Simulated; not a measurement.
# Band structure of Pd

```
Pd
1.0
     0.00000    1.94490    1.94490
     1.94490    0.00000    1.94490
     1.94490    1.94490    0.00000
Pd
1
Direct
  0.00000 0.00000 0.00000
```

The geometry is COD entry 9008478, unchecked; take it as a test cell.

Spin polarisation is left out, and whether a magnetic state lies lower isn't shown here.

All numbers below come from DFT, r2SCAN, all-electron LAPW, scalar-relativistic.

Numerical set-up: a Γ-centred 18×18×18 k mesh, Fermi–Dirac smearing of 0.05 eV, basis error target 0.25 meV/atom, no spin polarisation.

Points in fractions of the reciprocal vectors of this cell: Γ (0, 0, 0), X (0.5, 0, 0.5), U (0.625, 0.25, 0.625), K (0.375, 0.375, 0.75), L (0.5, 0.5, 0.5), W (0.5, 0.25, 0.75). The path runs Γ–X–U–K–Γ–L–W–X. Energies are in eV from the Fermi level; (×n) counts levels within 4 meV of each other, which need not be degenerate by symmetry.

Q: Metal or insulator at this level of theory?

A: No gap opens: metallic or semimetallic.

Q: Tabulate bands 11 to 16, counted from the lowest band of the run, along the path.

A: 
```json
{"k (1/Å)": "0.00", "point": "Γ", "band 11": "-2.92", "band 12": "-2.92", "band 13": "-2.92", "band 14": "-1.31", "band 15": "-1.31", "band 16": "17.76"}
{"k (1/Å)": "0.32", "point": "", "band 11": "-3.19", "band 12": "-2.70", "band 13": "-2.70", "band 14": "-1.58", "band 15": "-1.20", "band 16": "18.30"}
{"k (1/Å)": "0.65", "point": "", "band 11": "-3.84", "band 12": "-2.05", "band 13": "-2.05", "band 14": "-2.01", "band 15": "-0.92", "band 16": "19.62"}
{"k (1/Å)": "0.97", "point": "", "band 11": "-4.55", "band 12": "-1.09", "band 13": "-1.09", "band 14": "-1.01", "band 15": "-0.54", "band 16": "17.42"}
{"k (1/Å)": "1.29", "point": "", "band 11": "-5.08", "band 12": "-0.23", "band 13": "-0.13", "band 14": "-0.13", "band 15": "1.76", "band 16": "13.87"}
{"k (1/Å)": "1.62", "point": "X", "band 11": "-5.27", "band 12": "-0.10", "band 13": "0.31", "band 14": "0.31", "band 15": "3.71", "band 16": "11.37"}
{"k (1/Å)": "1.73", "point": "", "band 11": "-5.23", "band 12": "-0.15", "band 13": "0.11", "band 14": "0.29", "band 15": "3.97", "band 16": "11.35"}
{"k (1/Å)": "1.84", "point": "", "band 11": "-5.11", "band 12": "-0.36", "band 13": "-0.29", "band 14": "0.23", "band 15": "4.63", "band 16": "11.30"}
{"k (1/Å)": "1.96", "point": "", "band 11": "-4.90", "band 12": "-0.92", "band 13": "-0.50", "band 14": "0.13", "band 15": "5.50", "band 16": "11.02"}
{"k (1/Å)": "2.07", "point": "", "band 11": "-4.60", "band 12": "-1.48", "band 13": "-0.75", "band 14": "0.00", "band 15": "6.49", "band 16": "9.94"}
{"k (1/Å)": "2.19", "point": "U", "band 11": "-4.26", "band 12": "-2.00", "band 13": "-1.02", "band 14": "-0.16", "band 15": "7.57", "band 16": "8.62"}
{"k (1/Å)": "2.38", "point": "", "band 11": "-4.05", "band 12": "-2.46", "band 13": "-1.24", "band 14": "-0.12", "band 15": "7.85", "band 16": "8.29"}
{"k (1/Å)": "2.58", "point": "", "band 11": "-3.83", "band 12": "-3.08", "band 13": "-1.43", "band 14": "-0.01", "band 15": "7.74", "band 16": "8.38"}
{"k (1/Å)": "2.78", "point": "", "band 11": "-3.83", "band 12": "-3.08", "band 13": "-1.43", "band 14": "-0.01", "band 15": "7.74", "band 16": "8.38"}
{"k (1/Å)": "2.98", "point": "", "band 11": "-4.05", "band 12": "-2.46", "band 13": "-1.24", "band 14": "-0.12", "band 15": "7.85", "band 16": "8.29"}
{"k (1/Å)": "3.18", "point": "K", "band 11": "-4.26", "band 12": "-2.00", "band 13": "-1.02", "band 14": "-0.16", "band 15": "7.57", "band 16": "8.62"}
{"k (1/Å)": "3.52", "point": "", "band 11": "-3.36", "band 12": "-3.15", "band 13": "-1.73", "band 14": "-0.81", "band 15": "4.76", "band 16": "11.09"}
{"k (1/Å)": "3.86", "point": "", "band 11": "-3.63", "band 12": "-2.98", "band 13": "-2.02", "band 14": "-1.56", "band 15": "1.56", "band 16": "14.15"}
{"k (1/Å)": "4.20", "point": "", "band 11": "-3.52", "band 12": "-2.58", "band 13": "-2.26", "band 14": "-1.87", "band 15": "-0.53", "band 16": "17.15"}
{"k (1/Å)": "4.55", "point": "", "band 11": "-3.13", "band 12": "-2.75", "band 13": "-2.70", "band 14": "-1.50", "band 15": "-1.26", "band 16": "18.27"}
{"k (1/Å)": "4.89", "point": "Γ", "band 11": "-2.92", "band 12": "-2.92", "band 13": "-2.92", "band 14": "-1.31", "band 15": "-1.31", "band 16": "17.76"}
{"k (1/Å)": "5.17", "point": "", "band 11": "-3.04", "band 12": "-2.80", "band 13": "-2.80", "band 14": "-1.36", "band 15": "-1.36", "band 16": "18.12"}
{"k (1/Å)": "5.45", "point": "", "band 11": "-3.14", "band 12": "-2.62", "band 13": "-2.62", "band 14": "-1.32", "band 15": "-1.32", "band 16": "17.03"}
{"k (1/Å)": "5.73", "point": "", "band 11": "-2.71", "band 12": "-2.71", "band 13": "-2.22", "band 14": "-0.86", "band 15": "-0.86", "band 16": "13.36"}
{"k (1/Å)": "6.01", "point": "", "band 11": "-2.91", "band 12": "-2.91", "band 13": "-0.29", "band 14": "-0.29", "band 15": "-0.12", "band 16": "9.72"}
{"k (1/Å)": "6.29", "point": "L", "band 11": "-3.00", "band 12": "-3.00", "band 13": "-0.04", "band 14": "-0.04", "band 15": "1.34", "band 16": "7.76"}
{"k (1/Å)": "6.52", "point": "", "band 11": "-3.14", "band 12": "-2.84", "band 13": "-0.94", "band 14": "-0.07", "band 15": "2.47", "band 16": "7.75"}
{"k (1/Å)": "6.74", "point": "", "band 11": "-3.52", "band 12": "-2.37", "band 13": "-2.02", "band 14": "-0.14", "band 15": "4.26", "band 16": "7.77"}
{"k (1/Å)": "6.97", "point": "", "band 11": "-3.96", "band 12": "-2.83", "band 13": "-1.75", "band 14": "-0.16", "band 15": "6.22", "band 16": "7.98"}
{"k (1/Å)": "7.20", "point": "", "band 11": "-3.67", "band 12": "-3.31", "band 13": "-1.42", "band 14": "0.09", "band 15": "8.20", "band 16": "8.61"}
{"k (1/Å)": "7.43", "point": "W", "band 11": "-3.47", "band 12": "-3.47", "band 13": "-1.40", "band 14": "0.31", "band 15": "9.44", "band 16": "9.44"}
{"k (1/Å)": "7.59", "point": "", "band 11": "-4.10", "band 12": "-2.71", "band 13": "-1.23", "band 14": "0.31", "band 15": "8.03", "band 16": "10.80"}
{"k (1/Å)": "7.75", "point": "", "band 11": "-4.61", "band 12": "-1.85", "band 13": "-0.86", "band 14": "0.31", "band 15": "6.62", "band 16": "11.15"}
{"k (1/Å)": "7.91", "point": "", "band 11": "-4.97", "band 12": "-0.94", "band 13": "-0.47", "band 14": "0.31", "band 15": "5.30", "band 16": "11.26"}
{"k (1/Å)": "8.08", "point": "", "band 11": "-5.19", "band 12": "-0.20", "band 13": "-0.10", "band 14": "0.31", "band 15": "4.20", "band 16": "11.34"}
{"k (1/Å)": "8.24", "point": "X", "band 11": "-5.27", "band 12": "-0.10", "band 13": "0.31", "band 14": "0.31", "band 15": "3.71", "band 16": "11.37"}
```

The run behind this took 29 s of wall time on one thread of Arm Neoverse V1, with a peak memory of 0.48 GiB. The command was `dft run input.yaml --threads 1 --pin off --max-ram 2048MiB --backend cpu --events-out ev --progress --plain --runs-dir out`. The host was shared, and the program was a development build.
